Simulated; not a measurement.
Here is a calculation.

Contents of input.yaml:

```yaml
crystal:
  lattice:
    - [4.155481, 0.0, 0.0]
    - [0.0, 4.155481, 0.0]
    - [0.0, 0.0, 4.155481]
  atoms:
    - { symbol: Pb, position: [0.0, 0.0, 0.0] }
    - { symbol: Hf, position: [0.5, 0.5, 0.5] }
    - { symbol: O, position: [0.5, 0.5, 0.0] }
    - { symbol: O, position: [0.5, 0.0, 0.5] }
    - { symbol: O, position: [0.0, 0.5, 0.5] }
kpoints:
  mp_grid: { grid: [7, 7, 7] }
scf:
  occupations: { method: fermi_dirac, width: 0.05 }
hamiltonian:
  xc: pbesol
  pseudopotentials: { kind: all_electron, lapw: { basis_error: 0.002 } }
output: {}
phonons:
  method: fd
  supercell: [1, 1, 1]
```

Potentials or basis: all-electron LAPW, scalar-relativistic.

Command:

```sh
$ dft run input.yaml --threads 4 --pin off --max-ram 12288MiB --backend cpu --events-out ev --progress --plain --runs-dir out
```

Problem. Estimate the highest phonon frequency at Γ, LO-TO splitting left out.

Solution. 533 cm⁻¹.

Problem. Predict the most unstable mode.

Solution. 119i cm⁻¹.

Problem. Estimate the band gap on the k mesh.

Solution. 2.62 eV, indirect (least direct gap 2.73 eV).

Phonon frequencies in cm⁻¹ (negative: imaginary):
```tsv
q point	frequencies
(0.000, 0.000, 0.000)	-119 -119 -119 0 0 0 121 121 121 144 144 144 533 533 533
```

Caveat: some modes are imaginary; spin-orbit coupling is left out, which as a rule narrows the gap of such compounds by several tenths of an eV; an odd mesh through Γ misses points on the zone boundary, where band edges often lie. Expect the measured gap to be larger: semilocal functionals such as PBEsol lack the derivative discontinuity.

Run time: the PBEsol phonon run behind this took 94 s (wall time) on 4 threads of Intel Xeon 6975P-C (Granite Rapids), with a peak memory of 1.4 GiB. The host was shared with other jobs. The program was a development build.
